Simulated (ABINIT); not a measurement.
A calculation with ABINIT 10.8.3 (patched build) of HgPd (Potarite) (ASE script, structure from a POSCAR):

File run.py:

```python
import json, os
import numpy as np
from ase.units import GPa
from ase.calculators.abinit import Abinit, AbinitProfile
from ase.io import read

atoms = read('POSCAR')

profile = AbinitProfile(command='abinit', pp_paths=[os.path.abspath('pseudos')])
params = dict(
    pps='pawxml', xc='PBE',
    ecut=598.6505,
    pawecutdg=1197.301,
    kptopt=1,
    ngkpt=[9, 9, 7],
    nshiftk=1,
    shiftk=[0.0, 0.0, 0.0],
    ixc=11,
    nband=19,
    occopt=3,
    tsmear=0.05,
    nstep=100,
    tolvrs=1e-09,
    prtwf=0,
    prtden=0,
)

atoms.calc = Abinit(profile=profile, directory='run', **params)
energy = atoms.get_potential_energy()
forces = atoms.get_forces()
stress = atoms.get_stress()
print(f'energy {energy:.6f} eV')
print('forces (eV/A)')
print(np.round(forces, 5))
print('stress (GPa, Voigt, tension positive)', np.round(stress / GPa, 4))
json.dump(dict(energy=energy, forces=forces.tolist(), stress=stress.tolist(), cell=atoms.cell.tolist(), frac=atoms.get_scaled_positions(wrap=False).tolist()), open('results.json', 'w'))
```

File POSCAR:

```
HgPd
1.0
    3.0260000000      0.0000000000      0.0000000000
    0.0000000000      3.0260000000      0.0000000000
    0.0000000000      0.0000000000      3.7020000000
Hg Pd
1 1
Direct
    0.0000000000      0.0000000000      0.0000000000
    0.5000000000      0.5000000000      0.5000000000
```

Potentials or basis: JTH PAW PBE v2.0.

Command:

```sh
$ python run.py
```

Write the same calculation in another form: native input, structure from a POSCAR.

As run:

Contents of run.abi:

```
# Pseudopotentials
pp_dirpath "./"
pseudos "Hg.GGA_PBE-JTH.xml, Pd.GGA_PBE-JTH.xml"

# Structure
structure "poscar:POSCAR"
natom 2

# Plane-wave basis
ecut 22.0
pawecutdg 44.0

# k points
kptopt 1
ngkpt 9 9 7
nshiftk 1
shiftk 0.0 0.0 0.0

# Exchange and correlation
ixc 11

# Bands and occupations
nband 19
occopt 3
tsmear 0.05 eV

# SCF cycle
nstep 100
tolvrs 1.0e-9

# Output
iomode 3
prtwf 0
prteig 0
prtebands 0
enunit 2
prtden 1
prtvha 1
prtvclmb 1
prtpot 1
```

POSCAR

```
HgPd
1.0
    3.0260000000      0.0000000000      0.0000000000
    0.0000000000      3.0260000000      0.0000000000
    0.0000000000      0.0000000000      3.7020000000
Hg Pd
1 1
Direct
    0.0000000000      0.0000000000      0.0000000000  Hg
    0.5000000000      0.5000000000      0.5000000000  Pd
```

Potentials or basis: JTH PAW PBE v2.0.

The run is started by

```sh
$ abinit run.abi > log 2>&1
```

Both were run:

|  | ASE script, structure from a POSCAR | native input, structure from a POSCAR |
| --- | --- | --- |
| Pressure | 8.6 GPa | 8.6 GPa |
| Band gap on the k mesh | none (metal or under the smearing width) | none (metal or under the smearing width) |
| Valence electrons inside the program's atomic spheres | Hg 10.01; Pd 16.89 | Hg 10.01; Pd 16.89 |

Keys that steer only the numerical path or the files written may differ.

Two timed runs behind this (PBE single point; inputs of 2 atoms) needed 78 s of wall time each, on one thread of Arm Neoverse V1. The hosts were shared with other jobs.
